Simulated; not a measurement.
Bulk crystal (FeSi2) after relaxation:

```cif
data_structure
_symmetry_space_group_name_H-M 'P4/mmm'
_symmetry_Int_Tables_number 123
_cell_length_a 2.7028
_cell_length_b 2.7028
_cell_length_c 5.1387
_cell_angle_alpha 90.000
_cell_angle_beta 90.000
_cell_angle_gamma 90.000
_cell_volume 37.54
loop_
_atom_site_label
_atom_site_type_symbol
_atom_site_symmetry_multiplicity
_atom_site_Wyckoff_symbol
_atom_site_fract_x
_atom_site_fract_y
_atom_site_fract_z
_atom_site_occupancy
Fe1 Fe 1 a 0.00000 0.00000 0.00000 1
Si1 Si 2 h 0.50000 0.50000 0.27240 1
```

Miller indices refer to the conventional cell of P4/mmm (No. 123), a = 2.703 Å, b = 2.703 Å, c = 5.139 Å, α = 90.00°, β = 90.00°, γ = 90.00°.

The (001) slab of 9 planes, 13.1 Å thick with 15 Å of vacuum as cut; outer planes Si (top) and Si (bottom).

All numbers below come from an electronic-structure code, DFT PBE, scalar-relativistic, plane waves, PAW. Plane waves to 420 eV, a k mesh through Γ of 13×13×1 on the computed 9-atom cell and Gaussian smearing (0.10 eV); no spin polarisation. A dipole correction removes the field between periodic images along c.

Results for the relaxed slab:

| Quantity | Value |
| --- | --- |
| Surface energy (mean of both faces) | 2.06 J/m² |
| Work function | 5.47 eV |

Relaxation lowers the energy by 0.316 J/m² a face; the largest move is 0.162 Å.

```tsv
plane (bottom to top)	atoms	spacing to next, bulk (Å)	relaxed (Å)	change (%)
1	Si	1.400	1.609	+14.9
2	Fe	1.400	1.318	-5.8
3	Si	2.339	2.361	+1.0
4	Si	1.400	1.412	+0.9
5	Fe	1.400	1.412	+0.9
6	Si	2.339	2.361	+1.0
7	Si	1.400	1.318	-5.8
8	Fe	1.400	1.609	+14.9
9	Si
```

Spin polarisation was left out, and a magnetic state may lie lower.

Wall time of the runs, where recorded: PBE single point (2 runs, 3 to 9 atoms), 2.8 to 31 s each; PBE cell relaxation (3 atoms), 2.3 min; PBE relaxation (9 atoms), 2.5 min. They ran on one thread (processor not recorded). The times give a sense of scale, and aren't a controlled comparison. The program was a development build.
